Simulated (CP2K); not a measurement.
The system is Sn2Ir.

```
CELL_PARAMETERS angstrom
4.48164 0.00000 0.00000
2.24082 3.88122 0.00000
2.24082 1.29374 3.65925
ATOMIC_POSITIONS crystal
Ir 0.00000 0.00000 0.00000
Sn 0.75000 0.75000 0.75000
Sn 0.25000 0.25000 0.25000
```

Base run:

```yaml
Program: CP2K 2026.2
Functional: PBE
Potentials_or_basis: GTH_POTENTIALS Ir GTH-PBE-q17, Sn GTH-PBE-q4; TZVP-MOLOPT-SR-GTH basis
Density_cutoff: 6123 eV
k_mesh: 7 × 7 × 7
Occupations: fermi-dirac, width 0.05 eV
Spin: no spin polarisation
```

Its results: band gap on the k mesh none (metal or under the smearing width); pressure 7.4 GPa.

Problem. The run is repeated on the same cell with these changes: potentials or basis from GTH_POTENTIALS Ir GTH-PBE-q17, Sn GTH-PBE-q4; TZVP-MOLOPT-SR-GTH basis to GTH_POTENTIALS Ir GTH-PBE-q17, Sn GTH-PBE-q4; DZVP-MOLOPT-SR-GTH basis; basis sets from Ir TZVP-MOLOPT-SR-GTH-q17, Sn TZVP-MOLOPT-SR-GTH-q4 to Ir DZVP-MOLOPT-SR-GTH-q17, Sn DZVP-MOLOPT-SR-GTH-q4. What comes out?

Solution. Band gap on the k mesh none (metal or under the smearing width); pressure 8.6 GPa.

Caveats: the basis of atomic orbitals isn't converged, which shifts pressures, moduli and gaps.

Of two timed runs behind this (PBE single point; inputs of 3 atoms), the shorter needed 57 s of wall time and the longer 64 s, on one thread of Arm Neoverse V2. Launch command: `OMP_NUM_THREADS=1 cp2k.psmp -i sn2ir_scf.inp -o sn2ir_scf.out`. The hosts were shared, so the times are rough.
